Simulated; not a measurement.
# Ba (Fm-3m): further runs

One crystal, Ba, is run at these levels: LDA, PBE, PBEsol, RPBE; tasks: relaxation of cell and atoms.

Program: an electronic-structure code. These are calculated values, not measurements. Logs are shortened: lines on timing, memory, paths and dates and some standing lists are left out, and cuts for length are marked.

## Step 1: Starting point

It takes space group Fm-3m (No. 225, cubic). The conventional cell has a = 6.465 Å, b = 6.465 Å, c = 6.465 Å, α = 90.00°, β = 90.00°, γ = 90.00°.

This isn't the form of Ba at room conditions, which is bcc.

## Step 2: Relaxation of cell and atoms, LDA

The input, input.yaml:

```yaml
crystal:
  lattice:
    - [0.0, 3.2326650028, 3.2326650028]
    - [3.2326650028, 0.0, 3.2326650028]
    - [3.2326650028, 3.2326650028, 0.0]
  atoms:
    - { symbol: Ba, position: [0.0, 0.0, 0.0] }
kpoints:
  mp_grid: { grid: [7, 7, 7] }
scf:
  occupations: { method: fermi_dirac, width: 0.05 }
hamiltonian:
  xc: lda
  pseudopotentials: { kind: all_electron, lapw: { basis_error: 0.001 } }
output:
  forces: true
  stress: true
relax:
  f_tol: 0.02
  max_steps: 60
  cell: {}
```

Potentials or basis: all-electron LAPW, scalar-relativistic.

Command:

```bash
$ dft run input.yaml --threads 1 --pin off --max-ram 3072MiB --backend cpu --events-out ev --progress --plain --runs-dir out
```

Output:

```text
Warning: RAYON_NUM_THREADS=1 ignored (pool sized by the plan → 1); use --threads N
The last accepted step is kept in <dir> (removed where the run ends without a failure and the disk answers)
LAPW: plane waves up to 4.300 Å⁻¹, error target 1.0e-3 eV per atom; small_component_spin mean_spin; Ba in spheres of 2.217 Å, 20 of its electrons in bands, Dirac shells [] (how accurate: hamiltonian.pseudopotentials.lapw.basis_error, Limitations)
Engine: dft, aarch64-unknown-linux-gnu
Pseudopotentials: kind: all_electron
Pseudopotential: Ba, LAPW, valence charge 20, lapw/all_electron/scalar/gaussian/Ba, Koelling and Harmon's equation, gaussian nucleus
Functional definition: SPW92
  exchange = slater_x
  correlation = pw_c
Crystal: 1 atoms, lattice volume = 67.563 Å³
Basis set: ecut = 70.4413922253267 eV, 89 PW (Γ), exchange–correlation at level 2
Bands: 14, of which v1, the nominal top of the filled ones, is band 10 counted from 1 (9 counted from 0)
Symmetry: 48 space group operations
Space group: Fm-3m (ITA 225), of the structure as read, at distance tolerance 4.1e-5 Å
k-points: 20 of 343
Non-local potential: Ba, projectors of the file, none
Initial density: superposition of atomic densities (chi_scale 0.1, normalization cell)
Initial wavefunctions: plane waves of lowest kinetic energy (no species holds an atomic orbital)
Functional: x = slater, c = lda
iter 1 solved again at ethr=1.06e-5 eV; its pass at ethr=1.00e-1 eV (dr2=2.12e-3 eV) is discarded
SCF iter   1: F=—  HF=-221202.420533 eV  |F-HF|=—  |Δ(HF+E_count)|=         —  Δρ=1.18e-3  dr2=2.15e-3  ethr=1.06e-5  ⟨swp⟩=6.0  Hψ=2210  notcnv=0
preconditioner: auto → Kerker (q_TF=auto, 2.227 Å⁻¹)  [metal: Δε(μ)=0.183 eV  Ē_g=2.605 eV  σ=0.050 eV  W_gap=0.49  n_scr=14 (ndim 8)  ℏωp=6.4 eV  f_vac=0.000  D(μ)=1.43/eV (n_scr^D=14)]
SCF iter   2: F=—  HF=-221202.420048 eV  |F-HF|=—  |Δ(HF+E_count)|=   4.85e-4  Δρ=9.84e-4  dr2=1.62e-3  ethr=1.06e-5  ⟨swp⟩=2.0  Hψ=929  notcnv=0
SCF iter   3: F=—  HF=-221202.420327 eV  |F-HF|=—  |Δ(HF+E_count)|=   2.79e-4  Δρ=5.47e-4  dr2=5.54e-4  ethr=8.12e-6  ⟨swp⟩=2.0  Hψ=928  notcnv=0
iter 4 solved again at ethr=2.42e-7 eV; its pass at ethr=2.77e-6 eV (dr2=4.84e-5 eV) is discarded
SCF iter   4: F=—  HF=-221202.420338 eV  |F-HF|=—  |Δ(HF+E_count)|=   1.10e-5  Δρ=1.56e-4  dr2=4.84e-5  ethr=2.42e-7  ⟨swp⟩=2.0  Hψ=1496  notcnv=0
SCF iter   5: F=—  HF=-221202.420314 eV  |F-HF|=—  |Δ(HF+E_count)|=   2.37e-5  Δρ=5.15e-5  dr2=4.60e-6  ethr=2.42e-7  ⟨swp⟩=2.0  Hψ=928  notcnv=0
SCF iter   6: F=—  HF=-221202.420313 eV  |F-HF|=—  |Δ(HF+E_count)|=   1.34e-6  Δρ=2.86e-5  dr2=1.21e-6  ethr=2.30e-8  ⟨swp⟩=2.0  Hψ=928  notcnv=0
[... 31 lines left out ...]
Crystal: 1 atoms, lattice volume = 54.118 Å³
Basis set: ecut = 81.67219243266305 eV, 89 PW (Γ), exchange–correlation at level 2
iter 1 solved again at ethr=9.59e-8 eV; its pass at ethr=1.00e-1 eV (dr2=1.92e-5 eV) is discarded
SCF iter   1: F=—  HF=-221202.489353 eV  |F-HF|=—  |Δ(HF+E_count)|=         —  Δρ=9.26e-5  dr2=7.64e-6  ethr=9.59e-8  ⟨swp⟩=7.0  Hψ=1916  notcnv=0
preconditioner: auto → Kerker (q_TF=auto, 2.311 Å⁻¹)  [metal: Δε(μ)=0.079 eV  Ē_g=12.674 eV  σ=0.050 eV  W_gap=0.36  n_scr=14 (ndim 8)  ℏωp=14.3 eV  f_vac=0.000  D(μ)=1.94/eV (n_scr^D=14)]
SCF iter   2: F=—  HF=-221202.489324 eV  |F-HF|=—  |Δ(HF+E_count)|=   2.88e-5  Δρ=6.88e-5  dr2=3.89e-6  ethr=3.82e-8  ⟨swp⟩=2.8  Hψ=944  notcnv=0
SCF iter   3: F=—  HF=-221202.489325 eV  |F-HF|=—  |Δ(HF+E_count)|=   9.02e-7  Δρ=4.32e-5  dr2=1.65e-6  ethr=1.94e-8  ⟨swp⟩=2.0  Hψ=927  notcnv=0
SCF iter   4: F=—  HF=-221202.489325 eV  |F-HF|=—  |Δ(HF+E_count)|=   6.15e-7  Δρ=2.09e-5  dr2=4.38e-7  ethr=8.27e-9  ⟨swp⟩=2.0  Hψ=927  notcnv=0
iter 5 solved again at ethr=1.72e-10 eV; its pass at ethr=2.19e-9 eV (dr2=3.44e-8 eV) is discarded
SCF iter   5: F=-221202.489325 eV  HF=-221202.489325 eV  |F-HF|=6.11e-10  |Δ(HF+E_count)|=   9.70e-8  Δρ=5.58e-6  dr2=3.44e-8  ethr=1.72e-10  ⟨swp⟩=2.0  Hψ=1494  notcnv=0
SCF 4 converged in 5 iterations: F = -221202.489325 eV  dr2 = 3.44e-8
relax step   4: F+E_penalty+E_count = -221202.48932545 eV  Δ(F+E_penalty+E_count) = -7.625e-4 eV  max|allowed force component| = 0.000e0 eV/Å  Δτ_max = 0.0000 Å  P = -0.002 GPa  Ω = 54.118 Å³  (5 SCF iters, accepted)
iter 1 solved again at ethr=1.54e-7 eV; its pass at ethr=1.00e-1 eV (dr2=3.07e-5 eV) is discarded
SCF iter   1: F=—  HF=-221202.489325 eV  |F-HF|=—  |Δ(HF+E_count)|=         —  Δρ=3.54e-6  dr2=1.23e-8  ethr=1.54e-7  ⟨swp⟩=7.9  Hψ=1936  notcnv=0
preconditioner: auto → Kerker (q_TF=auto, 2.311 Å⁻¹)  [metal: Δε(μ)=0.079 eV  Ē_g=12.679 eV  σ=0.050 eV  W_gap=0.35  n_scr=14 (ndim 8)  ℏωp=14.3 eV  f_vac=0.000  D(μ)=1.95/eV (n_scr^D=14)]
SCF iter   2: F=-221202.489325 eV  HF=-221202.489325 eV  |F-HF|=1.08e-9  |Δ(HF+E_count)|=  8.73e-10  Δρ=2.65e-6  dr2=7.15e-9  ethr=6.13e-11  ⟨swp⟩=3.0  Hψ=975  notcnv=0
SCF 5 converged in 2 iterations: F = -221202.489325 eV  dr2 = 7.15e-9
relax step   5: F+E_penalty+E_count = -221202.48932518 eV  Δ(F+E_penalty+E_count) = +2.712e-7 eV  max|allowed force component| = 0.000e0 eV/Å  Δτ_max = 0.0000 Å  P = -0.002 GPa  Ω = 54.118 Å³  stress off target by 2.44e-3 GPa  SCF on the basis re-selected at this cell (its energy is not comparable with the rows above)  (2 SCF iters)
basis re-selected at this cell: Δ(F+E_penalty+E_count) = +2.712e-7 eV, ΔP = +0.000 GPa vs the last step (what re-selecting the basis moved, after the strain that the cell walked since its last selection, with what the two solves' SCF thresholds leave and, on support functions, any second-order correction that the steps lacked; it is no measure of the basis error at this ecutwfc). This SCF's stress stands 2.44e-3 GPa from its target on what of the cell is left free (relax.cell.stress_tol is 5.00e-2 GPa) and its largest allowed force component is 0.00e0 eV/Å (relax.f_tol is 2.00e-2 eV/Å): within both
SCF converged after 2 iterations
Free energy (F): -221202.489325 eV
Harris-Foulkes:  -221202.489325 eV  (|F-HF|=1.08e-9)
Internal energy: -221202.472957 eV  (E = F + TS)
E sigma→0 (E₀):  -221202.481141 eV
Entropy (-TS):   -0.016368 eV (-16.368 meV/atom)
Fermi energy:    8.952531 eV
--- Per-component energies (eV) ---
  E_band       = -804.927707
  E_kinetic    = 235636.015424
  E_xc         = -5221.445343
  E_electrostatic = -451617.043038  (all electrons and nuclei)
  E_smearing   = -0.016368  (= −TS)
  E_closure    = 0.000000  (closes the sum)
  E_atoms      = -221200.265002  (free atoms, spherical and without spin; not in F)
  Σ components = -221202.489325   (vs F -221202.489325, Δ=0.00e0)
  Basis errors (estimates in eV, not in F): energy 4.4e-4 per atom: plane waves 4.3e-4 (2.3e-4 summed), levels above the bands 1.3e-25, relativity 1.2e-9, radial functions 8.5e-6, core shells 1.5e-6; eigenvalues (radial functions only) 9.1e-7; not estimated: angular momenta, meshes, grids; target (lapw.basis_error) 1.0e-3; muffin-tin radii Ba 2.059 Å
--- Forces (eV/Å), atoms counted from 1 ---
  atom   1  Ba     0.00000000     0.00000000     0.00000000
  max |Σ_I F_I| component: 4.11e-32 eV/Å
--- Stress (GPa, compression-positive) ---
       -0.002444      -0.000000      -0.000000
       -0.000000      -0.002444      -0.000000
       -0.000000      -0.000000      -0.002444
  P = ⅓ Tr σ = -0.0024 GPa (-0.024 kbar)
--- Relaxed structure (4 steps of the walk, 4 accepted, 1 SCFs on fresh bases) ---
  F+E_penalty+E_count = -221202.48932518 eV   max|allowed force component| = 0.000e0 eV/Å   (the final SCF, on the basis selected at the relaxed cell)
  cell:  # Å, volume = 54.1181 Å³
    - [-1.6559959106910685e-34, 3.0021857549492426, 3.0021857549492426]
    - [3.0021857549492426, 1.5349808249097963e-33, 3.0021857549492426]
    - [3.0021857549492426, 3.0021857549492426, 8.725824606333696e-34]
  atoms:
    - { symbol: Ba, position: [0.0, 0.0, 0.0] }
```

Wall time 5.3 s (1 thread of Arm Neoverse V1, shared host); peak memory 0.21 GiB.

What came out:

* Free energy: -221202.4893 eV
* Relaxed volume: 54.12 Å³/atom
* Relaxed cell: a = 4.246 Å, b = 4.246 Å, c = 4.246 Å, α = 60.00°, β = 60.00°, γ = 60.00°
* Space group after relaxing (to 0.05 Å): Fm-3m (No. 225)
* Energy gained by relaxing: 69.0 meV/atom
* Ionic steps: 5
* Pressure after relaxing: 0.0 GPa

The path:
```csv
step,energy change (eV),largest force (eV/Å),volume (Å³)
1,0.0000,0.0000,67.56
2,-0.0263,0.0000,64.54
3,-0.0682,0.0000,55.42
4,-0.0690,0.0000,54.12
5,-0.0690,0.0000,54.12
```

Final structure:
```cif
data_structure
_symmetry_space_group_name_H-M 'P 1'
_symmetry_Int_Tables_number 1
_cell_length_a 4.2457
_cell_length_b 4.2457
_cell_length_c 4.2457
_cell_angle_alpha 60.000
_cell_angle_beta 60.000
_cell_angle_gamma 60.000
_cell_volume 54.12
loop_
_atom_site_label
_atom_site_type_symbol
_atom_site_fract_x
_atom_site_fract_y
_atom_site_fract_z
_atom_site_occupancy
Ba1 Ba 0.00000 0.00000 0.00000 1
```

Caveat: the volume moved by over 15 %.

## Step 3: Relaxation of cell and atoms, PBE

input.yaml: that of step 2 with these lines changed.

```diff
@@ -12,3 +12,3 @@
 hamiltonian:
-  xc: lda
+  xc: pbe
   pseudopotentials: { kind: all_electron, lapw: { basis_error: 0.001 } }
```

Potentials or basis: all-electron LAPW, scalar-relativistic.

Command:

```bash
$ dft run input.yaml --threads 1 --pin off --max-ram 3072MiB --backend cpu --events-out ev --progress --plain --runs-dir out
```

It took 4.6 s on 1 thread of Arm Neoverse V1, shared host; peak memory 0.21 GiB.

Results (log left out):

```
Free energy                            : -221372.2734 eV
Relaxed volume                         : 64.76 Å³/atom
Relaxed cell                           : a = 4.508 Å, b = 4.508 Å, c = 4.508 Å, α = 60.00°, β = 60.00°, γ = 60.00°
Space group after relaxing (to 0.05 Å) : Fm-3m (No. 225)
Energy gained by relaxing              : 3.0 meV/atom
Ionic steps                            : 4
Pressure after relaxing                : 0.0 GPa
```

Step by step:
| step | energy change (eV) | largest force (eV/Å) | volume (Å³) |
| --- | --- | --- | --- |
| 1 | 0.0000 | 0.0000 | 67.56 |
| 2 | -0.0013 | 0.0000 | 66.88 |
| 3 | -0.0030 | 0.0000 | 64.76 |
| 4 | -0.0030 | 0.0000 | 64.76 |

Final structure:
```cif
data_structure
_symmetry_space_group_name_H-M 'P 1'
_symmetry_Int_Tables_number 1
_cell_length_a 4.5075
_cell_length_b 4.5075
_cell_length_c 4.5075
_cell_angle_alpha 60.000
_cell_angle_beta 60.000
_cell_angle_gamma 60.000
_cell_volume 64.76
loop_
_atom_site_label
_atom_site_type_symbol
_atom_site_fract_x
_atom_site_fract_y
_atom_site_fract_z
_atom_site_occupancy
Ba1 Ba 0.00000 0.00000 0.00000 1
```

Spin-orbit coupling is left out, which matters for the levels of Ba.

## Step 4: Relaxation of cell and atoms, PBEsol

input.yaml: that of step 3 with these lines changed.

```diff
@@ -12,3 +12,3 @@
 hamiltonian:
-  xc: pbe
+  xc: pbesol
   pseudopotentials: { kind: all_electron, lapw: { basis_error: 0.001 } }
```

Potentials or basis: all-electron LAPW, scalar-relativistic.

Command:

```bash
$ dft run input.yaml --threads 1 --pin off --max-ram 3072MiB --backend cpu --events-out ev --progress --plain --runs-dir out
```

Output:

```text
Warning: RAYON_NUM_THREADS=1 ignored (pool sized by the plan → 1); use --threads N
[... 1 set-up line as earlier in the session ...]
LAPW: plane waves up to 4.296 Å⁻¹, error target 1.0e-3 eV per atom; small_component_spin mean_spin; Ba in spheres of 2.217 Å, 20 of its electrons in bands, Dirac shells [] (how accurate: hamiltonian.pseudopotentials.lapw.basis_error, Limitations)
[... 3 set-up lines as earlier in the session ...]
Functional definition: PBEsol
  exchange = pbesol_x
  correlation = pbesol_c
Crystal: 1 atoms, lattice volume = 67.563 Å³
Basis set: ecut = 70.33055644243423 eV, 89 PW (Γ), exchange–correlation at level 2
Bands: 14, of which v1, the nominal top of the filled ones, is band 10 counted from 1 (9 counted from 0)
[... 2 set-up lines as earlier in the session ...]
k-points: 20 of 343
[... 3 set-up lines as earlier in the session ...]
Functional: x = pbesol(κ = 0.804, μ = 0.12345679012345678), c = pbesol(β = 0.046)
iter 1 solved again at ethr=1.91e-5 eV; its pass at ethr=1.00e-1 eV (dr2=3.83e-3 eV) is discarded
SCF iter   1: F=—  HF=-221285.337825 eV  |F-HF|=—  |Δ(HF+E_count)|=         —  Δρ=1.52e-3  dr2=3.86e-3  ethr=1.91e-5  ⟨swp⟩=5.8  Hψ=2186  notcnv=0
preconditioner: auto → Kerker (q_TF=auto, 2.227 Å⁻¹)  [metal: Δε(μ)=0.026 eV  Ē_g=2.648 eV  σ=0.050 eV  W_gap=0.13  n_scr=14 (ndim 8)  ℏωp=6.4 eV  f_vac=0.000  D(μ)=1.43/eV (n_scr^D=14)]
SCF iter   2: F=—  HF=-221285.338900 eV  |F-HF|=—  |Δ(HF+E_count)|=   1.07e-3  Δρ=1.26e-3  dr2=2.76e-3  ethr=1.91e-5  ⟨swp⟩=2.0  Hψ=928  notcnv=0
SCF iter   3: F=—  HF=-221285.339625 eV  |F-HF|=—  |Δ(HF+E_count)|=   7.25e-4  Δρ=6.29e-4  dr2=7.48e-4  ethr=1.38e-5  ⟨swp⟩=2.0  Hψ=928  notcnv=0
iter 4 solved again at ethr=2.01e-7 eV; its pass at ethr=3.74e-6 eV (dr2=4.01e-5 eV) is discarded
SCF iter   4: F=—  HF=-221285.339570 eV  |F-HF|=—  |Δ(HF+E_count)|=   5.50e-5  Δρ=1.41e-4  dr2=4.00e-5  ethr=2.01e-7  ⟨swp⟩=2.0  Hψ=1496  notcnv=0
[... 37 lines left out ...]
SCF iter   3: F=-221285.364808 eV  HF=-221285.364808 eV  |F-HF|=2.94e-8  |Δ(HF+E_count)|=   1.35e-7  Δρ=4.14e-6  dr2=1.62e-8  ethr=6.07e-10  ⟨swp⟩=2.2  Hψ=932  notcnv=0
SCF 4 converged in 3 iterations: F = -221285.364808 eV  dr2 = 1.62e-8
relax step   4: F+E_penalty+E_count = -221285.36480791 eV  Δ(F+E_penalty+E_count) = -7.515e-5 eV  max|allowed force component| = 0.000e0 eV/Å  Δτ_max = 0.0000 Å  P = -0.009 GPa  Ω = 59.617 Å³  (3 SCF iters, accepted)
iter 1 solved again at ethr=2.85e-8 eV; its pass at ethr=1.00e-1 eV (dr2=5.70e-6 eV) is discarded
SCF iter   1: F=—  HF=-221285.364807 eV  |F-HF|=—  |Δ(HF+E_count)|=         —  Δρ=4.12e-6  dr2=1.59e-8  ethr=2.85e-8  ⟨swp⟩=8.1  Hψ=1949  notcnv=0
preconditioner: auto → none  [insulator: Δε(μ)=0.222 eV  Ē_g=2.822 eV  σ=0.050 eV  W_gap=0.58  n_scr=14 (ndim 8)  ℏωp=6.8 eV  f_vac=0.000  D(μ)=1.63/eV (n_scr^D=14)  ε∞_Penn≈6.8]
SCF iter   2: F=-221285.364807 eV  HF=-221285.364807 eV  |F-HF|=9.98e-9  |Δ(HF+E_count)|=   2.23e-7  Δρ=2.27e-6  dr2=4.75e-9  ethr=7.97e-11  ⟨swp⟩=2.9  Hψ=953  notcnv=0
SCF 5 converged in 2 iterations: F = -221285.364807 eV  dr2 = 4.75e-9
relax step   5: F+E_penalty+E_count = -221285.36480703 eV  Δ(F+E_penalty+E_count) = +8.765e-7 eV  max|allowed force component| = 0.000e0 eV/Å  Δτ_max = 0.0000 Å  P = -0.009 GPa  Ω = 59.617 Å³  stress off target by 8.79e-3 GPa  SCF on the basis re-selected at this cell (its energy is not comparable with the rows above)  (2 SCF iters)
basis re-selected at this cell: Δ(F+E_penalty+E_count) = +8.765e-7 eV, ΔP = +0.000 GPa vs the last step (what re-selecting the basis moved, after the strain that the cell walked since its last selection, with what the two solves' SCF thresholds leave and, on support functions, any second-order correction that the steps lacked; it is no measure of the basis error at this ecutwfc). This SCF's stress stands 8.79e-3 GPa from its target on what of the cell is left free (relax.cell.stress_tol is 5.00e-2 GPa) and its largest allowed force component is 0.00e0 eV/Å (relax.f_tol is 2.00e-2 eV/Å): within both
SCF converged after 2 iterations
Free energy (F): -221285.364807 eV
Harris-Foulkes:  -221285.364807 eV  (|F-HF|=9.98e-9)
Internal energy: -221285.351051 eV  (E = F + TS)
E sigma→0 (E₀):  -221285.357929 eV
Entropy (-TS):   -0.013756 eV (-13.756 meV/atom)
Fermi energy:    8.079630 eV
--- Per-component energies (eV) ---
  E_band       = -825.269742
  E_kinetic    = 235766.092568
  E_xc         = -5304.704028
  E_electrostatic = -451746.739592  (all electrons and nuclei)
  E_smearing   = -0.013756  (= −TS)
  E_closure    = 0.000000  (closes the sum)
  E_atoms      = -221283.258438  (free atoms, spherical and without spin; not in F)
  Σ components = -221285.364807   (vs F -221285.364807, Δ=0.00e0)
  Basis errors (estimates in eV, not in F): energy 3.6e-4 per atom: plane waves 3.6e-4 (1.9e-4 summed), levels above the bands 1.5e-24, relativity 6.1e-9, radial functions 8.3e-6, core shells 6.0e-7; eigenvalues (radial functions only) 8.1e-7; not estimated: angular momenta, meshes, grids; target (lapw.basis_error) 1.0e-3; muffin-tin radii Ba 2.127 Å
--- Forces (eV/Å), atoms counted from 1 ---
  atom   1  Ba    -0.00000000     0.00000000     0.00000000
  max |Σ_I F_I| component: 2.36e-32 eV/Å
--- Stress (GPa, compression-positive) ---
       -0.008788      -0.000000      -0.000000
       -0.000000      -0.008788      -0.000000
       -0.000000      -0.000000      -0.008788
  P = ⅓ Tr σ = -0.0088 GPa (-0.088 kbar)
--- Relaxed structure (4 steps of the walk, 4 accepted, 1 SCFs on fresh bases) ---
  F+E_penalty+E_count = -221285.36480703 eV   max|allowed force component| = 0.000e0 eV/Å   (the final SCF, on the basis selected at the relaxed cell)
  cell:  # Å, volume = 59.6173 Å³
    - [-2.8311160873382295e-33, 3.1006115711545577, 3.1006115711545577]
    - [3.1006115711545577, -9.999667598951417e-34, 3.1006115711545577]
    - [3.1006115711545577, 3.1006115711545577, -1.1177972397164697e-33]
  atoms:
    - { symbol: Ba, position: [0.0, 0.0, 0.0] }
```

It took 5.2 s on 1 thread of Arm Neoverse V1, shared host; peak memory 0.21 GiB.

What came out:

```yaml
Free_energy: -221285.3648 eV
Relaxed_volume: 59.62 Å³/atom
Relaxed_cell: a = 4.385 Å, b = 4.385 Å, c = 4.385 Å, α = 60.00°, β = 60.00°, γ = 60.00°
Space_group_after_relaxing_to_0.05_Å: Fm-3m (No. 225)
Energy_gained_by_relaxing: 25.3 meV/atom
Ionic_steps: 5
Pressure_after_relaxing: 0.0 GPa
```

The path:
```csv
step,energy change (eV),largest force (eV/Å),volume (Å³)
1,0.0000,0.0000,67.56
2,-0.0102,0.0000,65.66
3,-0.0252,0.0000,59.13
4,-0.0253,0.0000,59.62
5,-0.0253,0.0000,59.62
```

Final structure:
```
Ba
1.0
     0.00000    3.10061    3.10061
     3.10061    0.00000    3.10061
     3.10061    3.10061    0.00000
Ba
1
Direct
  0.00000 0.00000 0.00000
```

## Step 5: Relaxation of cell and atoms, RPBE

input.yaml: that of step 4 with these lines changed.

```diff
@@ -12,3 +12,3 @@
 hamiltonian:
-  xc: pbesol
+  xc: rpbe
   pseudopotentials: { kind: all_electron, lapw: { basis_error: 0.001 } }
```

Command:

```bash
$ dft run input.yaml --threads 1 --pin off --max-ram 3072MiB --backend cpu --events-out ev --progress --plain --runs-dir out
```

Run time: 4.3 s. Hardware: 1 thread of Arm Neoverse V1, shared host; peak memory 0.21 GiB.

It converged, with:

```
Free energy                            : -221381.9436 eV
Relaxed volume                         : 69.92 Å³/atom
Relaxed cell                           : a = 4.624 Å, b = 4.624 Å, c = 4.624 Å, α = 60.00°, β = 60.00°, γ = 60.00°
Space group after relaxing (to 0.05 Å) : Fm-3m (No. 225)
Energy gained by relaxing              : 2.2 meV/atom
Ionic steps                            : 4
Pressure after relaxing                : 0.0 GPa
```

Step by step:
```tsv
step	energy change (eV)	largest force (eV/Å)	volume (Å³)
1	0.0000	0.0000	67.56
2	-0.0009	0.0000	68.16
3	-0.0022	0.0000	69.92
4	-0.0022	0.0000	69.92
```

Final structure:
```
Ba
1.0
     0.00000    3.26983    3.26983
     3.26983    0.00000    3.26983
     3.26983    3.26983    0.00000
Ba
1
Direct
  0.00000 0.00000 0.00000
```

Spin-orbit coupling is left out, which matters for the levels of Ba.

## Step 6: The runs side by side

| level | pressure (GPa) | relaxed volume (Å³/atom) |
| --- | --- | --- |
| LDA | 0.0 | 54.12 |
| PBE | 0.0 | 64.76 |
| PBEsol | 0.0 | 59.62 |
| RPBE | 0.0 | 69.92 |

Alike in all rows: task relaxation of cell and atoms; potentials or basis all-electron LAPW, scalar-relativistic; no spin polarisation; cell relaxed; k mesh 7 × 7 × 7; smearing fermi-dirac 0.05 eV; basis error allowed 0.001 eV/atom.

Caveats: the volume moved by over 15 % (some runs).

Compare energies only between runs with the same functional and basis.
